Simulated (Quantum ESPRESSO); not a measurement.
# YbS under changes of volume

One of the cells (22.870 Å³/atom); the others are scaled copies at fixed shape and fractional positions:

```xyz
2
Lattice="0.0000 2.8385 2.8385 2.8385 0.0000 2.8385 2.8385 2.8385 0.0000" Properties=species:S:1:pos:R:3 pbc="T T T"
Yb    2.8385    2.8385    2.8385
S     0.0000    0.0000    0.0000
```

```yaml
Program: Quantum ESPRESSO 7.5
Functional: PBE
Potentials_or_basis: SSSP 1.3 efficiency PBE
Cutoff: 748 eV
Density_cutoff: 5987 eV
k_mesh: 8 × 8 × 8
Occupations: fermi-dirac, width 0.05 eV
Spin: collinear spin, ferromagnetic start
Starting_moments: "[1.0, 0.0] μB"
```

```tsv
volume (Å³/atom)	energy over the lowest point (meV/atom)	pressure (GPa)
21.498	0.00	-0.2
21.955	2.24	-1.5
22.413	7.96	-2.7
22.870	16.81	-3.7
23.327	28.45	-4.7
23.785	?	?
24.242	58.83	-6.2
```

Q: What does the run at 23.785 Å³/atom give?

A: Energy over the lowest point 42.54 meV/atom; pressure -5.3 GPa.

Worked out: A Birch-Murnaghan fit of order 3 (a polynomial in V^(-2/3)) to the other rows has its minimum at 21.46 Å³/atom, just outside them, with B0 = V·E''(V) = 65 GPa and B' = 4.5. It gives 42.56 meV/atom at 23.785 Å³/atom, against the run's 42.54, and -dE/dV = -5.3 GPa, against -5.3.

Energies are extrapolated to zero smearing.

Caveats: without U or exact exchange the f levels are misplaced, which can close gaps and shift moments and volumes.

Run times: 7 timed runs behind this (PBE single point; inputs of 2 atoms) needed 59 to 80 s of wall time each (median 74 s), on 2 MPI ranks of AMD EPYC 7R13 (Zen 3). Launch command: `OMP_NUM_THREADS=1 mpirun -n 2 pw.x -nk 2 -in pw.in > pw.out`. The hosts were shared with other jobs.
